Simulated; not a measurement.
## AlN: ideal shear of a crystal plane

The calculation used DFT r2SCAN, scalar-relativistic, plane waves, PAW. The runs took a 500 eV cutoff, a Γ-centred 8×8×2 mesh and Gaussian smearing (0.05 eV). No spin polarisation. Energies are free energies at this smearing, counted from the undisturbed cell; pressure is positive in compression.

The undisturbed cell (as given, not relaxed at this level; it stands at 0.3 GPa; this zinc-blende form isn't the usual structure):

```xyz
12
Lattice="2.1840 -2.1840 0.0000 2.1840 0.0000 -2.1840 8.7360 8.7360 8.7360" Properties=species:S:1:pos:R:3 pbc="T T T"
Al    3.4577   -0.9103   -0.9103
Al    7.8257    7.8257    7.8257
Al    3.4577    1.2737    1.2737
Al    7.8257    3.4577    3.4577
Al    3.4577    3.4577    3.4577
Al    7.8257    5.6417    5.6417
N     6.7337    2.3657    2.3657
N     2.3657    2.3657    2.3657
N     6.7337    4.5497    4.5497
N    11.1017    6.7337    6.7337
N     6.7337    6.7337    6.7337
N     2.3657    0.1817    0.1817
```

The cut lies on the cell's a–b face, a (1 -1 1) plane (indices in the standard cell, whose axes needn't be the Cartesian ones shown) of area 8.26 Å², between layers 1.89 Å apart. Vector c is tilted by f times 1·a + 1·b (length 5.350 Å) with the atoms' Cartesian places fixed: one unrelaxed fault a cell. The traction is dγ/du, the slope of γ against the slip u in Å.

| f | γ (mJ/m²) | traction (GPa) |
| --- | --- | --- |
| 0.0000 | 0 | 0.0 |
| 0.0833 | 505 | 23.5 |
| 0.1667 | 2024 | 41.7 |
| 0.2500 | 3815 | 33.3 |
| 0.3333 | 4607 | 0.0 |
| 0.4167 | 3932 | -25.8 |
| 0.5000 | 2776 | -21.9 |
| 0.5833 | 2174 | -5.3 |
| 0.6667 | 2125 | 0.0 |
| 0.7500 | 1934 | -10.1 |
| 0.8333 | 1231 | -19.8 |
| 0.9167 | 385 | -15.7 |

Question: Read off the first barrier and the stress needed to climb it, and compare with Frenkel's sinusoid.

Answer: The first sampled maximum lies at f = 0.333, a slip of 1.78 Å, with γ ≈ 4607 mJ/m², which stands in for the unstable fault energy γ_us, and the steepest sampled slope before it is 41.7 GPa. A sinusoid γ = γ_us sin²(πu/λ) with its maximum there has λ = 3.57 Å and a largest slope πγ_us/λ = 40.6 GPa (1 mJ/m² per Å = 0.01 GPa). The stand-in is too high: a rotation axis of order three or more passes through this point, so the curvature is the same in every direction of the plane and the point is a peak of the γ-surface, which slip goes round.

Question: Is there a metastable fault on this line?

Answer: Apart from points where γ returns to about zero, no local minimum shows among the samples, so at this sampling the line offers no fault for a dislocation to split on; a fault can still lie off the line.

The cut is rigid; relaxing the faces lowers these energies and usually the stresses.